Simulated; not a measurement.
Take a crystal in which Ge has been replaced by Sn on all its sites, with the cell rescaled by a rough guess (in some cases also distorted within its space group) and nothing relaxed:

```cif
data_structure
_symmetry_space_group_name_H-M 'P 1'
_symmetry_Int_Tables_number 1
_cell_length_a 4.4263
_cell_length_b 4.4263
_cell_length_c 4.4263
_cell_angle_alpha 90.000
_cell_angle_beta 90.000
_cell_angle_gamma 90.000
_cell_volume 86.72
loop_
_atom_site_label
_atom_site_type_symbol
_atom_site_fract_x
_atom_site_fract_y
_atom_site_fract_z
_atom_site_occupancy
Sn1 Sn 0.00000 0.50000 0.50000 1
Sn2 Sn 0.50000 0.00000 0.50000 1
Sn3 Sn 0.50000 0.50000 0.00000 1
Pd1 Pd 0.00000 0.00000 0.00000 1
```

Computed with DFT PBE, scalar-relativistic, plane waves, PAW.

Cutoff 420 eV; k points 10×10×10 on the computed 4-atom cell (Γ-centred); Gaussian smearing, width 0.10 eV; no spin polarisation.

Will this cell want to expand or contract, and how hard?

The pressure is 6.6 GPa (positive in compression), so the cell would expand.

Is it a metal on this mesh?

Yes, a band crosses the Fermi level.

What is its energy against the elements in their standard states?

+0.007 eV/atom at this unrelaxed geometry, with the elements in the same functional.

Timing: 3 timed runs behind this took 4.8 to 18 s of wall time each, on one thread (processor not recorded). Of these: PBE single point, 18 s. Launch command of the longest: `dft run input.yaml --threads 1 --pin off --max-ram 1331MiB --backend cpu --events-out ev --progress --plain --runs-dir out`. The program was a development build.
